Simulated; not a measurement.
MoN2:

```xyz
6
Lattice="5.3647 -1.8690 0.0000 5.3647 1.8690 0.0000 -1.5858 0.0000 3.8732" Properties=species:S:1:pos:R:3 pbc="T T T"
Mo    6.1302    0.0000    1.1923
Mo    3.0134    0.0000    2.6809
N     4.9368    0.0000    3.2725
N     4.2068    0.0000    0.6007
N     8.0594    0.0000    2.1556
N     1.0842    0.0000    1.7177
```

The cell comes from a database or a generator and needn't be the stable form of this composition.

- Program: an electronic-structure code
- Task: relaxation of cell and atoms
- Functional: r2SCAN
- Potentials or basis: built-in PAW
- Cutoff: 500 eV (not typed: the program's choice for these potentials)
- k mesh: 8 × 8 × 7
- Occupations: fermi-dirac, width 0.05 eV
- Spin: no spin polarisation

At the start: volume 12.95 Å³/atom.

How do energy, volume and symmetry change on relaxing?

It ends after 11 steps and the volume is 12.51 Å³/atom (-3.4 %); space group C2/m (No. 12, to 0.05 Å).

The path:
```csv
step,energy change (eV),largest force (eV/Å),volume (Å³)
1,0.0000,0.7898,77.67
2,-0.0826,0.1823,74.89
3,-0.0912,0.1089,74.96
4,-0.1025,0.2661,75.36
5,-0.1085,0.1156,75.36
6,-0.1129,0.1051,75.36
7,-0.1146,0.0670,75.00
8,-0.1165,0.0348,75.00
9,-0.1166,0.0219,75.13
10,-0.1167,0.0070,75.05
11,-0.1155,0.0068,75.05
```

Final structure:
```xyz
6
Lattice="5.2354 -1.8714 0.1022 5.2354 1.8714 0.1022 -1.4737 0.0000 3.8014" Properties=species:S:1:pos:R:3 pbc="T T T"
Mo    6.0415    0.0000    1.2749
Mo    2.9555    0.0000    2.7310
N     4.8747    0.0000    3.2828
N     4.1223    0.0000    0.7231
N     7.7900    0.0000    2.4466
N     1.2071    0.0000    1.5593
```

Caveat: the plane-wave basis is chosen anew once the cell has moved, so the energies of steps on either side of that aren't comparable; the PAW data sets come from PBE, with cores solved anew for the run's functional, which leaves a small shift of forces and pressure.

Time and hardware: the r2SCAN cell relaxation behind this (6 atoms in its input) took 3.5 min of wall time on 2 threads of Intel Xeon Platinum 8375C (Ice Lake), with a peak memory of 0.92 GiB. The command was `dft run input.yaml --threads 2 --pin off --max-ram 5632MiB --backend cpu --events-out ev --progress --plain --runs-dir out`. The host was shared, and the program was a development build.
